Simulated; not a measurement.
The system is TaP.

```
Ta P
1.0
    -1.66250    1.66250    5.70070
     1.66250   -1.66250    5.70070
     1.66250    1.66250   -5.70070
Ta P
2 2
Direct
  0.74958 0.74958 0.00000
  0.49958 0.99958 0.50000
  0.16642 0.16642 0.00000
  0.91642 0.41642 0.50000
```

The cell is a database's computed one.

Program: an electronic-structure code. Alike in all runs: task band structure; potentials or basis built-in PAW; cell as given; cutoff (eV) 420; smearing fermi-dirac 0.05 eV.

Order these runs on this cell by their pressure, lowest first.
A. level LDA; spin SOC, no magnetisation; k mesh 8 × 8 × 8
B. level PBEsol; spin off; k mesh 11 × 11 × 11
C. level RPBE; spin off; k mesh 11 × 11 × 11
D. level BLYP; spin off; k mesh 11 × 11 × 11

A (-8.0 GPa), B (-4.2 GPa), C (4.6 GPa), D (10.4 GPa).

Caveats: the PAW data sets come from PBE, with cores solved anew for the run's functional, which leaves a small shift of forces and pressure.

Cost: 4 timed runs behind this (inputs of 4 atoms) took 14 s to 2.1 min of wall time each, on 1 to 2 threads of Intel Xeon Platinum 8175M (Skylake/Cascade Lake) or Intel Xeon at 2.3 GHz. The hosts were shared, and the program was a development build.
